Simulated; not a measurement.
# MgSe (P1): convergence with dr2 threshold

Aim: find how far dr2 threshold must go before the results for MgSe settle, at LDA. This setting moves, with any that are tied to it; all else stays.

Everything below comes from runs of the program. Logs are shortened: lines on timing, memory, paths and dates and some standing lists are left out, and cuts for length are marked.

## 1. The cell of the first run

The typed cell holds 2 atoms: a = 3.854 Å, b = 3.854 Å, c = 3.854 Å, α = 60.00°, β = 60.00°, γ = 60.00°.

The cell isn't the ideal one: atoms moved at random, drawn with an rms of 0.05 Å.

## 2. With dr2 threshold 0.001

Input file input.yaml:

```yaml
crystal:
  lattice:
    - [0.0, 2.7255, 2.7255]
    - [2.7255, 0.0, 2.7255]
    - [2.7255, 2.7255, 0.0]
  atoms:
    - { symbol: Se, position: [0.486907, 0.504546, 0.497568] }
    - { symbol: Mg, position: [0.003217, -0.009171, -0.008489] }
kpoints:
  mp_grid: { grid: [5, 5, 5] }
scf:
  occupations: { method: fermi_dirac, width: 0.05 }
  convergence: { dr2_threshold: 0.001 }
hamiltonian:
  xc: lda
  pseudopotentials: { kind: all_electron, lapw: { basis_error: 0.001 } }
output:
  forces: true
  stress: true
  eigenvalues: true
```

Potentials or basis: all-electron LAPW, scalar-relativistic.

Started as:

```console
$ dft run input.yaml --threads 1 --pin off --max-ram 3072MiB --backend cpu --events-out ev --progress --plain --runs-dir out
```

Run time: 12 s. Hardware: 1 thread of Arm Neoverse V1, shared host; peak memory 0.27 GiB.

Results:

- Free energy: -71471.7595 eV
- Pressure: -1.9 GPa
- Largest force: 0.131 eV/Å
- Band gap on the k mesh: 2.06 eV, indirect (least direct gap 2.37 eV)

## 3. With dr2 threshold 0.0001

input.yaml, as its differences from that of step 2:

```diff
@@ -12,3 +12,3 @@
   occupations: { method: fermi_dirac, width: 0.05 }
-  convergence: { dr2_threshold: 0.001 }
+  convergence: { dr2_threshold: 0.0001 }
 hamiltonian:
```

Potentials or basis: all-electron LAPW, scalar-relativistic.

Started as:

```console
$ dft run input.yaml --threads 1 --pin off --max-ram 3072MiB --backend cpu --events-out ev --progress --plain --runs-dir out
```

Run time: 12 s. Hardware: 1 thread of Arm Neoverse V1, shared host; peak memory 0.27 GiB.

Results:

| Item | Value |
| --- | --- |
| Free energy | -71471.7595 eV |
| Pressure | -1.9 GPa |
| Largest force | 0.131 eV/Å |
| Band gap on the k mesh | 2.06 eV, indirect (least direct gap 2.37 eV) |

## 4. With dr2 threshold 1e-05

input.yaml, as its differences from that of step 3:

```diff
@@ -12,3 +12,3 @@
   occupations: { method: fermi_dirac, width: 0.05 }
-  convergence: { dr2_threshold: 0.0001 }
+  convergence: { dr2_threshold: 1.0e-05 }
 hamiltonian:
```

Started as:

```console
$ dft run input.yaml --threads 1 --pin off --max-ram 3072MiB --backend cpu --events-out ev --progress --plain --runs-dir out
```

It took 12 s on 1 thread of Arm Neoverse V1, shared host; peak memory 0.27 GiB.

What came out:

| Property | Result |
| --- | --- |
| Free energy | -71471.7595 eV |
| Pressure | -1.9 GPa |
| Largest force | 0.131 eV/Å |
| Band gap on the k mesh | 2.06 eV, indirect (least direct gap 2.37 eV) |

## 5. With dr2 threshold 1e-06

input.yaml, as its differences from that of step 4:

```diff
@@ -12,3 +12,3 @@
   occupations: { method: fermi_dirac, width: 0.05 }
-  convergence: { dr2_threshold: 1.0e-05 }
+  convergence: { dr2_threshold: 1.0e-06 }
 hamiltonian:
```

Started as:

```console
$ dft run input.yaml --threads 1 --pin off --max-ram 3072MiB --backend cpu --events-out ev --progress --plain --runs-dir out
```

It took 13 s on 1 thread of Arm Neoverse V1, shared host; peak memory 0.27 GiB.

Results:

| Quantity | Value |
| --- | --- |
| Free energy | -71471.7595 eV |
| Pressure | -1.9 GPa |
| Largest force | 0.131 eV/Å |
| Band gap on the k mesh | 2.07 eV, indirect (least direct gap 2.37 eV) |

## 6. With dr2 threshold 1e-07

input.yaml, as its differences from that of step 5:

```diff
@@ -12,3 +12,3 @@
   occupations: { method: fermi_dirac, width: 0.05 }
-  convergence: { dr2_threshold: 1.0e-06 }
+  convergence: { dr2_threshold: 1.0e-07 }
 hamiltonian:
```

Potentials or basis: all-electron LAPW, scalar-relativistic.

Started as:

```console
$ dft run input.yaml --threads 1 --pin off --max-ram 3072MiB --backend cpu --events-out ev --progress --plain --runs-dir out
```

It took 14 s on 1 thread of Arm Neoverse V1, shared host; peak memory 0.27 GiB.

Results:

```
Free energy            : -71471.7595 eV
Pressure               : -1.9 GPa
Largest force          : 0.131 eV/Å
Band gap on the k mesh : 2.07 eV, indirect (least direct gap 2.37 eV)
```

## 7. With dr2 threshold 1e-08

input.yaml, as its differences from that of step 6:

```diff
@@ -12,3 +12,3 @@
   occupations: { method: fermi_dirac, width: 0.05 }
-  convergence: { dr2_threshold: 1.0e-07 }
+  convergence: { dr2_threshold: 1.0e-08 }
 hamiltonian:
```

Started as:

```console
$ dft run input.yaml --threads 1 --pin off --max-ram 3072MiB --backend cpu --events-out ev --progress --plain --runs-dir out
```

It took 14 s on 1 thread of Arm Neoverse V1, shared host; peak memory 0.27 GiB.

Results (log left out):

* Free energy: -71471.7595 eV
* Pressure: -1.9 GPa
* Largest force: 0.131 eV/Å
* Band gap on the k mesh: 2.07 eV, indirect (least direct gap 2.37 eV)

## 8. With dr2 threshold 1e-10

input.yaml, as its differences from that of step 7:

```diff
@@ -12,3 +12,3 @@
   occupations: { method: fermi_dirac, width: 0.05 }
-  convergence: { dr2_threshold: 1.0e-08 }
+  convergence: { dr2_threshold: 1.0e-10 }
 hamiltonian:
```

Potentials or basis: all-electron LAPW, scalar-relativistic.

Started as:

```console
$ dft run input.yaml --threads 1 --pin off --max-ram 3072MiB --backend cpu --events-out ev --progress --plain --runs-dir out
```

What it wrote:

```text
Warning: RAYON_NUM_THREADS=1 ignored (pool sized by the plan → 1); use --threads N
LAPW: plane waves up to 7.304 Å⁻¹, error target 1.0e-3 eV per atom; small_component_spin mean_spin; Mg in spheres of 1.270 Å, 10 of its electrons in bands, Dirac shells []; Se in spheres of 1.401 Å, 24 of its electrons in bands, Dirac shells [] (how accurate: hamiltonian.pseudopotentials.lapw.basis_error, Limitations)
Engine: dft, aarch64-unknown-linux-gnu
Pseudopotentials: kind: all_electron
Pseudopotential: Se, LAPW, valence charge 24, lapw/all_electron/scalar/gaussian/Se, Koelling and Harmon's equation, gaussian nucleus
Pseudopotential: Mg, LAPW, valence charge 10, lapw/all_electron/scalar/gaussian/Mg, Koelling and Harmon's equation, gaussian nucleus
Functional definition: SPW92
  exchange = slater_x
  correlation = pw_c
Crystal: 2 atoms, lattice volume = 40.492 Å³
Basis set: ecut = 203.26122304591578 eV, 283 PW (Γ), exchange–correlation at level 2
Bands: 21, of which v1, the nominal top of the filled ones, is band 17 counted from 1 (16 counted from 0)
Symmetry: 1 space group operations
Space group: P1 (ITA 1), of the structure as read, at distance tolerance 3.4e-5 Å
k-points: 63 of 125 (time reversal used)
Non-local potential: Se, projectors of the file, none
Non-local potential: Mg, projectors of the file, none
Initial density: superposition of atomic densities (chi_scale 0.1, normalization cell, long waves kept (reshape's long-wave potential 0.00 eV rms))
Initial wavefunctions: plane waves of lowest kinetic energy (no species holds an atomic orbital)
Functional: x = slater, c = lda
iter 1 solved again at ethr=2.29e-3 eV; its pass at ethr=1.00e-1 eV (dr2=7.79e-1 eV) is discarded
SCF iter   1: F=—  HF=-71472.096266 eV  |F-HF|=—  |Δ(HF+E_count)|=         —  Δρ=3.19e-2  dr2=7.79e-1  ethr=2.29e-3  ⟨swp⟩=2.0  Hψ=8725  notcnv=0
preconditioner: auto → none  [insulator: Δε(μ)=2.916 eV  Ē_g=11.658 eV  σ=0.050 eV  W_gap=1.00  n_scr=14 (ndim 8)  ℏωp=16.5 eV  f_vac=0.000  D(μ)=0.00/eV (n_scr^D=0)  ε∞_Penn≈3.0]
iter 2 solved again at ethr=7.82e-5 eV; its pass at ethr=2.29e-3 eV (dr2=2.66e-2 eV) is discarded
SCF iter   2: F=—  HF=-71471.773306 eV  |F-HF|=—  |Δ(HF+E_count)|=   3.23e-1  Δρ=7.02e-3  dr2=2.65e-2  ethr=7.82e-5  ⟨swp⟩=2.0  Hψ=6825  notcnv=0  defer=2
SCF iter   3: F=—  HF=-71471.760954 eV  |F-HF|=—  |Δ(HF+E_count)|=   1.24e-2  Δρ=3.24e-3  dr2=6.18e-3  ethr=7.81e-5  ⟨swp⟩=2.0  Hψ=3782  notcnv=0
SCF iter   4: F=—  HF=-71471.759558 eV  |F-HF|=—  |Δ(HF+E_count)|=   1.40e-3  Δρ=6.50e-4  dr2=1.29e-4  ethr=1.82e-5  ⟨swp⟩=2.0  Hψ=3781  notcnv=0
SCF iter   5: F=—  HF=-71471.759512 eV  |F-HF|=—  |Δ(HF+E_count)|=   4.61e-5  Δρ=1.13e-4  dr2=3.78e-6  ethr=3.81e-7  ⟨swp⟩=2.0  Hψ=3780  notcnv=0
SCF iter   6: F=—  HF=-71471.759513 eV  |F-HF|=—  |Δ(HF+E_count)|=   9.19e-7  Δρ=1.31e-5  dr2=4.65e-8  ethr=1.11e-8  ⟨swp⟩=2.0  Hψ=3780  notcnv=0
SCF iter   7: F=—  HF=-71471.759512 eV  |F-HF|=—  |Δ(HF+E_count)|=   8.21e-8  Δρ=9.53e-7  dr2=2.41e-10  ethr=1.37e-10  ⟨swp⟩=2.3  Hψ=3811  notcnv=0
SCF iter   8: F=-71471.759512 eV  HF=-71471.759512 eV  |F-HF|=4.37e-11  |Δ(HF+E_count)|=  5.82e-11  Δρ=1.21e-7  dr2=4.49e-12  ethr=2.72e-12 (applied; sched 1.00e-12)  ⟨swp⟩=2.5  Hψ=3823  notcnv=0
SCF 1 converged in 8 iterations: F = -71471.759512 eV  dr2 = 4.49e-12
SCF converged after 8 iterations
Free energy (F): -71471.759512 eV
Harris-Foulkes:  -71471.759512 eV  (|F-HF|=4.37e-11)
Internal energy: -71471.759512 eV  (E = F + TS)
E sigma→0 (E₀):  -71471.759512 eV
Fermi energy:    8.751361 eV
--- Per-component energies (eV) ---
  E_band       = -1923.762207
  E_kinetic    = 73012.333943
  E_xc         = -2735.004695
  E_electrostatic = -141749.088760  (all electrons and nuclei)
  E_smearing   = -0.000000  (= −TS)
  E_closure    = 0.000000  (closes the sum)
  E_atoms      = -71463.280044  (free atoms, spherical and without spin; not in F)
  Σ components = -71471.759512   (vs F -71471.759512, Δ=0.00e0)
  Basis errors (estimates in eV, not in F): energy 3.6e-4 per atom: plane waves 3.4e-4 (1.9e-4 summed), levels above the bands 2.9e-69, relativity 1.6e-9, radial functions 1.9e-5, core shells 1.2e-11; eigenvalues (radial functions only) 1.7e-6; not estimated: angular momenta, meshes, grids; target (lapw.basis_error) 1.0e-3; muffin-tin radii Mg 1.270 Å, Se 1.401 Å
--- Forces (eV/Å), atoms counted from 1 ---
  atom   1  Se    -0.11607093     0.05899004     0.01481502
  atom   2  Mg     0.11607065    -0.05898990    -0.01481500
  max |Σ_I F_I| component: 2.81e-7 eV/Å
--- Stress (GPa, compression-positive) ---
       -1.732716       0.012280       0.003086
        0.012280      -1.933251      -0.001573
        0.003086      -0.001573      -2.002044
  P = ⅓ Tr σ = -1.8893 GPa (-18.893 kbar)
--- Band table (eV; the first three rows and the last of 63) ---
  k-point 0: bands = ["-197.7948", "-137.8324", "-137.8324", "-137.8322", "-66.8887", "-38.6017", "-38.6017", "-38.5951", "-38.5950", "-38.5949", "-34.3055", "-34.3052", "-34.3051", "-5.2615", "7.7289", "7.7345", "7.7357", "10.1064", "15.1066", "15.1079", "15.1123"]
  k-point 1: bands = ["-197.7948", "-137.8324", "-137.8324", "-137.8322", "-66.8887", "-38.6018", "-38.6018", "-38.5950", "-38.5949", "-38.5948", "-34.3064", "-34.3055", "-34.3052", "-4.9352", "5.3754", "7.5049", "7.5085", "11.6190", "14.9465", "15.0864", "15.0946"]
  k-point 2: bands = ["-197.7948", "-137.8324", "-137.8324", "-137.8322", "-66.8886", "-38.6019", "-38.6019", "-38.5949", "-38.5947", "-38.5946", "-34.3084", "-34.3056", "-34.3053", "-4.2789", "3.0976", "7.1982", "7.2018", "11.5041", "13.9136", "13.9168", "16.2269"]
  k-point 62: bands = ["-197.7948", "-137.8324", "-137.8324", "-137.8322", "-66.8886", "-38.6018", "-38.6018", "-38.5948", "-38.5946", "-38.5945", "-34.3086", "-34.3063", "-34.3055", "-4.0126", "3.2327", "5.5017", "6.8305", "11.8943", "13.8322", "14.7676", "16.9927"]
```

It took 15 s on 1 thread of Arm Neoverse V1, shared host; peak memory 0.27 GiB.

What came out:

```yaml
Free_energy: -71471.7595 eV
Pressure: -1.9 GPa
Largest_force: 0.131 eV/Å
Band_gap_on_the_k_mesh: 2.07 eV, indirect (least direct gap 2.37 eV)
```

## 9. Summary

| dr2 threshold | energy less the tightest run, at zero smearing (meV/atom) | SCF cycles | CPU time (s) | peak memory (GiB) |
| --- | --- | --- | --- | --- |
| 0.001 | 0.00 | 5 | 12 | 0.27 |
| 0.0001 | 0.00 | 5 | 12 | 0.27 |
| 1e-05 | 0.00 | 5 | 12 | 0.27 |
| 1e-06 | 0.00 | 6 | 13 | 0.27 |
| 1e-07 | 0.00 | 7 | 14 | 0.27 |
| 1e-08 | 0.00 | 7 | 14 | 0.27 |
| 1e-10 | 0.00 | 8 | 15 | 0.27 |

Against the tightest run, the energy stays within 1 meV/atom from 0.001 on. The tightest run that finished is the yardstick and may itself not be fully converged.

Caveats: an odd mesh through Γ misses points on the zone boundary, where band edges often lie.
